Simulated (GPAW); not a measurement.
Runs of GPAW 26.7.0 on KI. It takes space group Fm-3m (No. 225, cubic). Conventional cell: a = 7.066 Å, b = 7.066 Å, c = 7.066 Å, α = 90.00°, β = 90.00°, γ = 90.00°. I (site symmetry m-3m) has 6 K at 3.53 Å as nearest neighbours. Around K (site symmetry m-3m) lie 6 I at 3.53 Å. 

```tsv
level	potentials or basis	eigensolver	gap on the mesh (eV)	pressure (GPa)	relaxed volume (Å³/atom)
RPBE	the program's PAW data sets (release 1.2.1) made for this functional, pw	-	3.96	0.0	50.96
BLYP	PAW data sets generated in the run's folder for this functional, pw	davidson	3.75	0.0	(a)
LDA	the program's PAW data sets (release 1.2.1) made for this functional, pw	-	3.87	0.0	39.70
PBEsol	PAW data sets generated in the run's folder for this functional, pw	-	3.89	0.0	(c)
revPBE	the program's PAW data sets (release 1.2.1) made for this functional, pw	-	3.96	0.0	(b)
```

Alike in all rows: task relaxation of cell and atoms; no spin polarisation; cell relaxed; k mesh 7 × 7 × 7; cutoff (eV) 600; smearing fermi-dirac 0.05 eV.

Problem. Estimate the missing entries.

Solution. (a) 49.07; (b) 50.28; (c) 42.92.

Caveats: the real-space grid changes only in steps as the cell moves; spin-orbit coupling is left out, which moves the levels of the heavy elements; an odd mesh through Γ misses points on the zone boundary, where band edges often lie (some runs); the volume moved by over 15 % at a fixed basis, so the end points are rough (some runs).

A k mesh can miss the band edges, and the runs leave out spin-orbit coupling on I.

Runs at the PBE level aren't shown here.

Wall time of the runs with 2 atoms in the input: PBEsol cell relaxation, 59 s; LDA cell relaxation, 70 s; BLYP cell relaxation, 79 s; revPBE cell relaxation, 83 s; RPBE cell relaxation, 85 s. They ran on one thread of Arm Neoverse V1. This isn't a like-for-like benchmark. The hosts were shared, so the times are rough.
